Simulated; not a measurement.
**SiO2 (Quartz): a relaxation**

Aim: for SiO2 (Quartz), relax the bulk.

Program: an electronic-structure code. Level of theory: DFT PBE+D3(BJ), scalar-relativistic, plane waves, PAW. These are calculated values, not measurements.

1 further run of the same task is left out (set aside as unsound or not needed).

### 1 The structure to begin with

It takes space group P3_121 (No. 152, trigonal). Conventional cell: a = 4.916 Å, b = 4.916 Å, c = 5.409 Å, α = 90.00°, β = 90.00°, γ = 120.00°. Around Si (site symmetry 2) lie 4 O at 1.61 Å. Around O (site symmetry 1) lie 2 Si at 1.61 Å.

Coordinates:

```xyz
9
Lattice="4.9158 0.0000 0.0000 -2.4579 4.2572 0.0000 0.0000 0.0000 5.4091" Properties=species:S:1:pos:R:3 pbc="T T T"
Si    2.6068    0.0000    1.8030
Si   -1.3034    2.2576    3.6061
Si    1.1545    1.9996    0.0000
O    -0.2994    1.7633    4.7654
O     1.0805    3.1163    1.1594
O    -0.7811    3.6348    2.9624
O     1.6768    0.6224    0.6437
O     2.1585    2.4939    4.2497
O     3.5384    1.1409    2.4467
```

The structure comes from the Crystallography Open Database.

(A quick probe on a coarse mesh, which set the mesh and smearing, is not shown.)

### 3 Full relaxation

input.yaml

```yaml
crystal:
  lattice:
    - [4.9158, 0.0, 0.0]
    - [-2.4579, 4.2572076799, 0.0]
    - [0.0, 0.0, 5.4091]
  atoms:
    - { symbol: Si, position: [0.5303, 0.0, 0.3333333333] }
    - { symbol: Si, position: [0.0, 0.5303, 0.6666666667] }
    - { symbol: Si, position: [0.4697, 0.4697, 0.0] }
    - { symbol: O, position: [0.1462, 0.4142, 0.881] }
    - { symbol: O, position: [0.5858, 0.732, 0.2143333333] }
    - { symbol: O, position: [0.268, 0.8538, 0.5476666667] }
    - { symbol: O, position: [0.4142, 0.1462, 0.119] }
    - { symbol: O, position: [0.732, 0.5858, 0.7856666667] }
    - { symbol: O, position: [0.8538, 0.268, 0.4523333333] }
basis:
  ecutwfc: 420
kpoints:
  mp_grid: { grid: [6, 6, 4] }
hamiltonian:
  xc: pbe
  dispersion: d3bj
scf:
  occupations: { method: gaussian, width: 0.02 }
output:
  forces: true
  stress: true
  eigenvalues: true
relax:
  adjacent_minimum: "off"
  f_tol: 0.005
  max_steps: 80
  cell: { stress_tol: 0.05 }
```

On the command line:

```
> dft run input.yaml --threads 2 --pin off --max-ram 5120MiB --backend cpu --events-out ev --progress --plain --runs-dir out
```

Before running it: what results should come out? Wanted: bulk: relaxed cell; bulk: volume.

As calculated:

```
                  quantity                                                                       value
        bulk: relaxed cell  a = 4.917 Å, b = 4.917 Å, c = 5.422 Å, α = 90.00°, β = 90.00°, γ = 120.00°
bulk: space group (0.01 Å)                                                            P3_121 (No. 152)
              bulk: volume                                                               12.61 Å³/atom
```

What this shows: Relaxation left the bulk's volume within 0.5 % of the start.

**Sources of the measured values.**

**Q: Which phase do the measurements concern?**

A: They concern α-quartz, the trigonal form of SiO₂ that is stable at ordinary pressure from low temperature up to roughly 570 °C. Its space group is P3₁21, or P3₂21 for crystals of the opposite hand. The two forms have the same phonon frequencies.

**Q: What are the infrared-active phonon frequencies?**

A: They were obtained at 1.5 K by fitting the infrared reflectivity of a polished y-cut single crystal, with the transverse (TO) and longitudinal (LO) frequencies as free parameters [1]. For the A2 modes, polarised along the c axis, the TO/LO pairs are 360.7/384.8, 497.9/553.6, 773.7/789.9 and 1073.0/1238.7 cm⁻¹ [1]. For the E modes numbered 3 to 8, polarised perpendicular to c, they are 391.5/403.0, 454.0/510.5, 695.9/698.4, 797.2/810.0, 1063.7/1230.7 and 1157.2/1154.9 cm⁻¹ [1].

The last E pair has its LO frequency below its TO frequency because it lies inside the wide TO–LO interval of the pair before it. A calculation that lists LO modes by rising frequency will place 1154.9 before 1230.7 cm⁻¹, so TO and LO modes should not be paired by rank there. Calculated LO frequencies need the long-range electric field, with the wavevector along c for A2 and perpendicular to c for E.

**Q: Where are the main features of the ultraviolet spectrum?**

A: At 10 K, the reflectivity of a polished z-cut crystal, taken at 17.5° incidence, peaks at about 10.4, 11.4, 14.1 and 17.3 eV [2]. At this small angle the light's electric field lies mostly perpendicular to c. Kramers–Kronig analysis of the reflectivity puts the first peak of the absorption spectrum at about 10.5 eV [2]. The reflectivity and absorption peaks are different quantities and need not coincide, so a calculated spectrum is best compared with the matching one.

The first peak is generally assigned to an exciton, and its energy is not a band gap. A calculation that omits the attraction between electron and hole is therefore no fair match for it, even if its gap is accurate.

**Q: How large is the piezoelectric response?**

A: A direct quasi-static measurement with a Berlincourt meter, on an X-cut single crystal at room temperature, gave d₁₁ = 2.5 ± 0.1 pm/V [3]. The same paper quotes 2.31 pm/V from earlier work on single crystals and considers its own result to be in line with it [3]. The difference is 0.19 pm/V, nearly twice the stated uncertainty. For the shear coefficient d₁₄, the value quoted from the earlier work is 0.727 pm/V [3].

**Q: What are the refractive indices?**

A: Quartz-type microcrystals, found in the solid residue of an evaporated aqueous silicon colloid, have an ordinary index of 1.544 and an extraordinary index of 1.553 [4]. The birefringence is thus +0.009. Both indices agree with the usual visible-light values for quartz, 1.54 and 1.55.

Sources

[1] "Low-temperature infrared dielectric function of hyperbolic $\alpha$-quartz" (2019, arXiv:1902.03072)
[2] "Temperature dependence of reflectivity of amorphous silicon dioxide: Evidence of delocalized excitons weakly scattered by phonons" (2010, arXiv:1009.3873)
[3] "Piezoelectricity in Nominally Centrosymmetric Phases" (2021, arXiv:2109.12074)
[4] "Energy Electronegativity and Chemical Bonding" (2022, doi:10.3390/molecules27238215)

Wall time of the runs: PBE+D3(BJ) single point (9 atoms), 11 s; PBE+D3(BJ) cell relaxation (9 atoms), 25 s; PBE+D3(BJ) relaxation (18 atoms), 5.2 min. They ran on 2 threads of Intel Xeon Platinum 8259CL (Skylake/Cascade Lake). The times give a sense of scale, and aren't a controlled comparison. The hosts were shared, so the times are rough. The program was a development build.
